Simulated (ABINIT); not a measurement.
CaClF (Rorisite):

```xyz
6
Lattice="3.8940 0.0000 0.0000 0.0000 3.8940 0.0000 0.0000 0.0000 6.8180" Properties=species:S:1:pos:R:3 pbc="T T T"
Ca    0.0000    1.9470    5.4803
Ca    1.9470    0.0000    1.3377
Cl    0.0000    1.9470    2.4327
Cl    1.9470    0.0000    4.3853
F     1.9470    1.9470    0.0000
F     0.0000    0.0000    0.0000
```

Base run:

| Quantity | Value |
| --- | --- |
| Program | ABINIT 10.8.3 (patched build) |
| Functional | PBEsol |
| Potentials or basis | JTH PAW PBE v2.0 |
| Cutoff | 816 eV |
| k mesh | 7 × 7 × 4 |
| Occupations | fermi-dirac, width 0.05 eV |
| Spin | no spin polarisation |

Its results: band gap on the k mesh 5.52 eV, direct; pressure -2.5 GPa; largest force 0.160 eV/Å.

Q: After a change of settings the same cell gave: band gap on the k mesh 5.68 eV, direct; pressure 3.2 GPa; largest force 0.024 eV/Å. Which change was it?
A. functional from PBEsol to LDA
B. functional from PBEsol to AM05
C. functional from PBEsol to r2SCAN
D. functional from PBEsol to BLYP

A: D.

BLYP binds less tightly than PBEsol, so the same cell stands under more pressure.

Caveats: the PAW data sets were made with another functional, which shifts forces and pressure a little.

Runs at the PBE level aren't shown here.

Wall-clock times with 6 atoms in the input: LDA band structure, 3.6 min; BLYP band structure, 3.6 min; AM05 band structure, 3.6 min; PBEsol band structure, 3.7 min; r2SCAN band structure, 9.5 min; SCAN band structure, 9.5 min. They ran on 4 MPI ranks of Arm Neoverse V1. The times give a sense of scale, and aren't a controlled comparison. The hosts were shared with other jobs.
